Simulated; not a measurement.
# LiNbO₃ (R-3c), frozen normal mode

The calculation used an electronic-structure code, DFT r2SCAN, scalar-relativistic, plane waves, PAW. Cutoff 500 eV, Γ-centred 6×6×6 k-points, Gaussian smearing of 0.05 eV. No spin polarisation. Energies are free energies at this smearing, counted from the undisturbed cell; pressure is positive in compression.

The starting cell (relaxed at this level; this form isn't the usual structure):

```xyz
10
Lattice="2.5924 1.4967 4.5628 -2.5924 1.4967 4.5628 0.0000 -2.9934 4.5628" Properties=species:S:1:pos:R:3 pbc="T T T"
Li    0.0000    0.0000    3.4221
Li    0.0000    0.0000   10.2663
Nb    0.0000    0.0000    0.0000
Nb    0.0000    0.0000    6.8442
O    -0.6300   -1.4967    5.7035
O     1.6112    0.2027    5.7035
O    -0.9812    1.2940    5.7035
O     0.6300    1.4967    7.9849
O    -1.6112   -0.2027    7.9849
O     0.9812   -1.2940    7.9849
```

A zone-centre mode of this cell is frozen in: each atom moves by x times its row below, so x is the largest displacement.
```
atom ux uy uz
 Li1  -0.117  -0.068   0.000
 Li2  -0.117  -0.068   0.000
 Nb3  -0.080   0.066   0.000
 Nb4   0.017  -0.102   0.000
  O5   0.680  -0.301  -0.399
  O6  -0.522  -0.301   0.798
  O7   0.079   0.739  -0.399
  O8   0.680  -0.301  -0.399
  O9  -0.522  -0.301   0.798
 O10   0.079   0.739  -0.399
```

| x (Å) | ΔE (meV/cell) | force along the mode (eV/Å) | pressure (GPa) | gap on the mesh (eV) |
| --- | --- | --- | --- | --- |
| -0.2000 | 1706.2 | 18.36 | 9.0 | 3.10 |
| -0.1000 | 401.8 | 8.20 | 2.2 | 3.01 |
| 0.0000 | 0.0 | 0.00 | 0.0 | 2.98 |
| 0.0250 | 24.6 | -1.97 | 0.1 | 2.98 |
| 0.0500 | 98.9 | -3.98 | 0.6 | 2.99 |
| 0.0750 | 223.9 | -6.04 | 1.2 | 3.00 |
| 0.1250 | 635.2 | -10.49 | 3.5 | 3.03 |
| 0.1500 | 927.5 | -12.93 | 5.0 | 3.05 |
| 0.1750 | 1282.9 | -15.54 | 6.9 | 3.07 |

By symmetry 0.2000 repeats -0.2000, -0.1500 repeats 0.1500, 0.1000 repeats -0.1000, -0.0500 repeats 0.0500 in energy, with the opposite slope along the path.

Run times: 9 of the runs behind this (r2SCAN single point; inputs of 10 atoms) took 6 to 17 s of wall time each (median 15 s), on 2 threads of Intel Xeon 6975P-C (Granite Rapids) or Intel Xeon Platinum 8488C (Sapphire Rapids). Launch command: `dft run input.yaml --threads 2 --pin off --max-ram 5120MiB --backend cpu --events-out ev --progress --plain --runs-dir out`. The hosts were shared with other jobs. The program was a development build.
